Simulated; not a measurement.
## How far is PAW off for YSnAu?

```
Y Sn Au
1.0
     4.63550    0.00000    0.00000
    -2.31775    4.01446    0.00000
     0.00000    0.00000    7.37260
Y Sn Au
2 2 2
Direct
  0.00000 0.00000 0.24980
  0.00000 0.00000 0.74980
  0.66667 0.33333 0.47249
  0.33333 0.66667 0.97249
  0.66667 0.33333 0.07000
  0.33333 0.66667 0.57000
```

Atoms are numbered in the order listed.

The cell is COD entry 1510305, as deposited and not checked against the literature; nothing was relaxed.

Spin–orbit coupling is left out, though it moves levels of the heavy atoms by tenths of an eV or more.

Methods: DFT, PBE, PAW with the program's default frozen-core files, scalar-relativistic; DFT, PBE, all-electron PAW with datasets made for the crystal, scalar-relativistic; DFT, PBE, all-electron LAPW, scalar-relativistic.

For PAW: a Γ-centred 9×9×5 k mesh, Fermi–Dirac smearing of 0.03 eV, cutoff 420 eV, no spin polarisation. The crystal-made all-electron datasets (AE datasets) take a cutoff of 260 eV at this cell. LAPW targets a basis error of 1 meV/atom. The runs share mesh, smearing and spin set-up. Plane-wave (PAW) pressures include the program's estimate of the Pulay term.

Stress and pressure are positive in compression.

No spin–orbit coupling: at heavy atoms the gradients can be off by tens of per cent for that reason.

In a metal, gradients converge slowly with the k mesh: the values move by tens of per cent from one mesh to another, at times in sign, so only the comparison on one mesh counts.

Levels count from the Fermi level.

```json
{"quantity": "pressure (GPa)", "PAW": "3.99", "AE datasets": "3.98", "LAPW": "3.98"}
{"quantity": "stress xx (GPa)", "PAW": "4.48", "AE datasets": "4.46", "LAPW": "4.46"}
{"quantity": "stress zz (GPa)", "PAW": "3.02", "AE datasets": "3.01", "LAPW": "3.01"}
{"quantity": "force on Y1, z (eV/Å)", "PAW": "-0.030", "AE datasets": "-0.030", "LAPW": "-0.030"}
{"quantity": "force on Au5, z (eV/Å)", "PAW": "0.031", "AE datasets": "0.030", "LAPW": "0.030"}
{"quantity": "highest filled level at H (eV)", "PAW": "-1.342", "AE datasets": "-1.343", "LAPW": "-1.343"}
{"quantity": "lowest empty level at H (eV)", "PAW": "0.883", "AE datasets": "0.883", "LAPW": "0.883"}
{"quantity": "highest filled level at L (eV)", "PAW": "-1.368", "AE datasets": "-1.369", "LAPW": "-1.369"}
{"quantity": "lowest empty level at L (eV)", "PAW": "0.780", "AE datasets": "0.779", "LAPW": "0.779"}
{"quantity": "field gradient Vzz at Y1 (10²¹ V/m²)", "PAW": "-0.55", "AE datasets": "-0.54", "LAPW": "–"}
{"quantity": "field gradient Vzz at Sn3 (10²¹ V/m²)", "PAW": "9.22", "AE datasets": "9.32", "LAPW": "–"}
{"quantity": "field gradient Vzz at Au5 (10²¹ V/m²)", "PAW": "3.93", "AE datasets": "4.22", "LAPW": "–"}
```

PAW's pressure differs from the LAPW value by about 0.01 GPa or less.

Run times: 3 timed runs behind this (inputs of 6 atoms) took 54 s to 6.2 min of wall time each, on 2 threads (processor not recorded). Launch command: `dft run input.yaml --threads 2 --pin off --max-ram 6144MiB --backend cpu --events-out ev --progress --plain --runs-dir out`. The program was a development build.
